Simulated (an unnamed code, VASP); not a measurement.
**Cr in VASP and in the unnamed code**

INCAR

```
PREC = Accurate
ENCUT = 600
EDIFF = 1E-6
ISMEAR = 0
SIGMA = 0.1
LREAL = F
LASPH = T
NELM = 80
ALGO = Normal
ISIF = 3
LWAVE = F
LCHARG = F
IBRION = 2
NSW = 100
EDIFFG = -0.05
```

KPOINTS

```
regular mesh
0
Gamma
  10 10 10
```

POSCAR

```
Cr
1.0
   -1.4419500000      1.4419500000      1.4419500000
    1.4419500000     -1.4419500000      1.4419500000
    1.4419500000      1.4419500000     -1.4419500000
Cr
1
Direct
    0.0000000000      0.0000000000      0.0000000000
```

Input for the unnamed code:

```yaml
crystal:
  lattice:
    - [-1.44195, 1.44195, 1.44195]
    - [1.44195, -1.44195, 1.44195]
    - [1.44195, 1.44195, -1.44195]
  atoms:
    - { symbol: Cr, position: [0.0, 0.0, 0.0] }
basis:
  ecutwfc: 420
kpoints:
  mp_grid: { grid: [10, 10, 10] }
hamiltonian:
  xc: lda
scf:
  occupations: { method: gaussian, width: 0.1 }
output:
  forces: true
  stress: true
  eigenvalues: true
relax:
  adjacent_minimum: "off"
  f_tol: 0.05
  max_steps: 80
  cell: { stress_tol: 0.5 }
```

Alike in both runs: task relaxation of cell and atoms; functional LDA; k mesh 10 × 10 × 10; occupations gaussian, width 0.1 eV; no spin polarisation.

|  | VASP | unnamed code |
| --- | --- | --- |
| version | VASP 6.6.1 | unnamed code |
| potentials or method | VASP PAW LDA potentials, release 64 (Cr_pv) | scalar-relativistic, plane waves, PAW |
| plane-wave cutoff (eV) | 600 | 420 |
| valence electrons in the cell | 12 | 14 |

|  | VASP | unnamed code | unnamed code less VASP |
| --- | --- | --- | --- |
| gap on the k mesh at the Fermi level, each at its own relaxed structure (eV) | none | none | - |
| relaxed volume (Å³/atom) | 10.87 | 10.86 | -0.005 |
| relaxed cell length with the largest relative difference (Å) | 2.417 | 2.416 | -0.0004 |
| energy change over the relaxation (meV/atom) | -94 | -93 | +0.8 |

A gap of «none» marks a metal or a gap that the smearing closes. The two sets of potentials don't hold the same shells in valence.

Caveats: the run has no spin polarisation. Zero-point motion and thermal expansion aren't in these numbers. LDA usually gives volumes a few per cent too small.

Cost of the runs:

- unnamed code: 0.74 s of wall time on 4 threads of an Intel Xeon 6975P-C (Granite Rapids), started by `dft run input.yaml --threads 4 --pin off --max-ram 8192MiB --backend cpu --events-out ev --progress --plain --runs-dir out`.

Each time is that of a single run on a shared host, so it is rough. The unnamed code's time covers its whole relaxation, of 5 steps. The unnamed code was a development build.
